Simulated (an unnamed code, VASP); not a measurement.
Cr in VASP and in the unnamed code

Contents of INCAR:

```
ALGO = Normal
EDIFF = 1E-6
ENCUT = 520
GGA = PE
ISIF = 2
ISMEAR = 0
LASPH = True
LCHARG = False
LREAL = False
LWAVE = False
NBANDS = 12
NELM = 80
PREC = Accurate
SIGMA = 0.15
```

File KPOINTS:

```
k-points
0
Gamma
  24 24 24
```

File POSCAR:

```
Cr
1.0
   -1.5573060000      1.5573060000      1.5573060000
    1.5573060000     -1.5573060000      1.5573060000
    1.5573060000      1.5573060000     -1.5573060000
Cr
1
Direct
    0.0000000000      0.0000000000      0.0000000000
```

Input for the unnamed code:

```yaml
crystal:
  lattice:
    - [-1.557306, 1.557306, 1.557306]
    - [1.557306, -1.557306, 1.557306]
    - [1.557306, 1.557306, -1.557306]
  atoms:
    - { symbol: Cr, position: [0.0, 0.0, 0.0] }
basis:
  ecutwfc: 420
kpoints:
  mp_grid: { grid: [24, 24, 24] }
hamiltonian:
  xc: pbe
scf:
  occupations: { method: gaussian, width: 0.15 }
output:
  forces: true
  stress: true
  eigenvalues: true
```

Change from the starting cell: strain +0.080 along x and y, +0.080 along z, atoms carried along.

Alike in both runs: task single point; functional PBE; k mesh 24 × 24 × 24; occupations gaussian, width 0.15 eV; no spin polarisation.

|  | VASP | unnamed code |
| --- | --- | --- |
| version | VASP 6.6.1 | unnamed code |
| potentials or method | VASP PAW PBE potentials, release 64 (Cr_pv) | scalar-relativistic, plane waves, PAW |
| plane-wave cutoff (eV) | 520 | 420 |
| valence electrons in the cell | 12 | 14 |

```csv
,VASP,unnamed code,unnamed code less VASP
gap on the k mesh at the Fermi level (eV),none,none,-
pressure (GPa),-38.7,-38.7,+0.02
```

A gap of «none» marks a metal or a gap that the smearing closes. The two sets of potentials don't hold the same shells in valence.

Caveats: the cell as given lies far from equilibrium; so large a pressure means that the cell lies far from this level's equilibrium, or that cutoff or potentials fall short (VASP); the run has no spin polarisation. Spin polarisation is off, so any magnetic state and its effect on volume and gap are missing.

Run times:

|  | VASP | unnamed code |
| --- | --- | --- |
| wall time | not given | 2.7 s |
| run on | 1 core | 1 thread |
| processor | Intel Xeon 6975P-C (Granite Rapids) | Arm Neoverse V2 |
| launch command | `mpirun -np 1 vasp_std > vasp.out` | `dft run input.yaml --threads 1 --pin off --max-ram 2560MiB --backend cpu --events-out ev --progress --plain --runs-dir out` |

Each time is that of a single run on a host shared with other jobs, which can slow it. A run may also have computed things that aren't shown. The unnamed code was a development build. These times show the scale of the cost.
